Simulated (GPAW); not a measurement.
## InP in GPAW: the effect of volume scale

The system is InP.

```
CELL_PARAMETERS angstrom
0.00000 2.87068 2.87068
2.87068 0.00000 2.87068
2.87068 2.87068 0.00000
ATOMIC_POSITIONS crystal
In 0.00000 0.00000 0.00000
P 0.75000 0.75000 0.75000
```

Alike in all runs:

| Item | Value |
| --- | --- |
| Program | GPAW 26.7.0 |
| Task | dielectric tensor |
| Functional | PBE |
| Potentials or basis | GPAW PAW data sets (gpaw-data 1.2.1) |
| Cutoff | 450 eV |
| Basis | pw |
| k mesh | 6 × 6 × 6 |
| Occupations | fermi-dirac, width 0.001 eV |
| Spin | no spin polarisation |

```csv
volume scale,gap on the mesh (eV),dielectric constant (mean)
0.94,1.04,9.55
0.96,0.93,9.75
0.98,0.82,9.99
1,0.71,10.29
1.02,0.60,10.68
1.04,0.49,11.25
1.06,?,?
```

Task: What does the run with volume scale 1.06 give?

Result: gap on the mesh 0.39 eV; dielectric constant 12.23 mean.

Worked out: A straight line through the other rows of the gap on the mesh, of slope -5.5 eV per unit of volume scale, extrapolates to 0.38 eV, against the run's 0.39. A parabola through the other rows of the dielectric constant, of slope 31.9  per unit of volume scale there, extrapolates to 11.82 , against the run's 12.23.

Caveats: the long-wavelength limit can be off by a per cent or two; spin-orbit coupling is left out, which moves the levels of the heavy elements; the gap is small at this level, which inflates the dielectric constant (some runs).

A k mesh can miss the band edges.

Time and hardware: 7 timed runs behind this (inputs of 2 atoms) took 94 s to 2.8 min of wall time each (median 2.8 min), on one thread of AMD EPYC 7B13 (Zen 3). The hosts were shared, so the times are rough.
